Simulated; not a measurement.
This log comes from an electronic-structure code, run on a 5-atom cell of Bi2Te2Se (R-3m) from a materials database. The cell was relaxed beforehand with r2SCAN+rVV10.

Structure:
```xyz
5
Lattice="2.1517 1.2423 10.2732 -2.1517 1.2423 10.2732 0.0000 -2.4845 10.2732" Properties=species:S:1:pos:R:3 pbc="T T T"
Bi    0.0000    0.0000   18.6999
Bi    0.0000    0.0000   12.1196
Te    0.0000    0.0000    6.6706
Te    0.0000    0.0000   24.1489
Se    0.0000    0.0000    0.0000
```

The output, standing remarks left out:
```
scf.n_extra_bands = 5 over 39 filled bands (N_el = 78.0): the run solves 44 bands
Functional definition: unnamed
ε∞ on k-mesh 4×4×4 of a primitive cell: xx 26.7021, yy 26.7021, zz 17.5821; 3/Tr ε∞, of that cell with its empty space = 0.04226171526722769
Crystal: 5 atoms, lattice volume = 164.756 Å³
Basis set: ecut = 420 eV, 3209 PW (Γ), FFT grids on a1−a3, a2−a3, a3
Bands: 44, of which v1, the nominal top of the filled ones, is band 39 counted from 1 (38 counted from 0)
Symmetry: 12 space group operations
Space group: R-3m (ITA 166)
k-points: 13 of 64
hybrid outer 1: dexx = +1.603e-4 eV, tail = 2.30e-7 eV
hybrid outer 2: dexx = +1.403e-9 eV, tail = 7.87e-9 eV, Δε = 1.27e-4 eV, ΔF = 1.07e-3 eV/Å
NSCF: frozen V_eff on 8 k-points
Free energy (F): -44225.209454 eV
Fermi energy:    8.618051 eV
--- Forces (eV/Å), atoms counted from 1 ---
  atom   1  Bi      0.00000      0.00000      0.00857
  atom   2  Bi      0.00000      0.00000    -0.00857
  atom   3  Te      0.00000      0.00000    -0.08674
  atom   4  Te      0.00000      0.00000      0.08674
  atom   5  Se      0.00000      0.00000      0.00000
--- Stress (GPa, compression-positive) ---
        1.488794       0.000000       0.000000
        0.000000       1.488794       0.000000
        0.000000       0.000000       1.123425
  P = ⅓ Tr σ = 1.3670 GPa (13.670 kbar)
--- Band table (eV; the first three rows and the last of 13) ---
  k-point 0: bands = […, 6.6799, 7.3108, 7.3108, 7.7785, 7.7785, 8.6181, 9.0401, 9.9142, 9.9142, 10.8662, …]
  k-point 1: bands = […, 5.7544, 6.6918, 6.8505, 7.5787, 7.6174, 8.0573, 9.8116, 10.7060, 10.8644, 11.4204, …]
  k-point 2: bands = […, 5.2767, 5.6791, 6.0952, 6.5881, 7.5768, 7.9957, 9.6437, 10.4905, 11.6910, 11.7581, …]
  k-point 12: bands = […, 7.3078, 7.4509, 7.4509, 7.5932, 7.5932, 8.0110, 9.5545, 10.1689, 10.1689, 10.7418, …]
```

bands.tsv, columns around the gap (it counts bands from 0):
```tsv
# k_distance	band_34	band_35	band_36	band_37	band_38	band_39	band_40	band_41	band_42
# fermi_ev = 8.618051
# [0, 0, 0] at k_distance = 0.000000
# [0.5, 0.5, 0.5] at k_distance = 0.305805
# [0.8235851562, 0.1764148438, 0.5] at k_distance = 1.250725
# [0.5, -0.1764148438, 0.1764148438] at k_distance = 1.460473
# [0.5, 0, 0] at k_distance = 1.975632
# [0.3382074219, -0.3382074219, 0] at k_distance = 2.480004
# [0.6617925781, 0, 0.3382074219] at k_distance = 2.685359
# [0.5, 0, 0.5] at k_distance = 3.157820
# levels_relative_to = fermi_ev
0.000	-1.307	-1.307	-0.840	-0.840	0.000	0.422	1.296	1.296	2.248
0.306	-1.167	-1.167	-1.025	-1.025	-0.607	0.936	1.551	1.551	2.124
1.251	-3.096	-2.541	-1.789	-0.996	-0.734	1.568	2.251	3.025	3.521
1.460	-3.096	-2.541	-1.789	-0.996	-0.734	1.568	2.251	3.025	3.521
1.976	-2.939	-2.523	-2.030	-1.041	-0.622	1.026	1.872	3.073	3.140
2.480	-2.831	-2.829	-1.684	-1.137	-0.707	1.571	2.573	2.651	3.841
2.685	-2.831	-2.829	-1.684	-1.137	-0.707	1.571	2.573	2.651	3.841
3.158	-2.243	-1.941	-1.723	-1.405	-1.064	1.540	1.812	2.494	3.026
```
In order the rows are Γ, T, H₂, H₀, L, S₀, S₂, F.

Task: Which of these blocks stood in the input: relax, gw, phonons, dielectric, magnetization (spin_orbit)?

Result: None of them. A single point prints forces and stress when the output block asks for them.

Task: Which k mesh was typed?

Result: 4×4×4, Γ-centred.

Task: How were the bands filled?

Result: Fixed occupations.

Command: `dft run input.yaml --threads 4 --pin off --max-ram 5529MiB --backend cpu --events-out ev --progress --plain --runs-dir out`. It took 3.8 min on 4 threads of Arm Neoverse V2, on a shared host, load about 0.4 per core; peak host memory 3.7 GiB.

The values are computed, spin-unpolarised, and not measurements.

Spin-orbit coupling is left out; in compounds of Pb, Bi, Tl or Hg it can lower a gap by up to about 1 eV, split its edges or invert the bands.

The program warns that its thresholds are loose for a hybrid's stress.
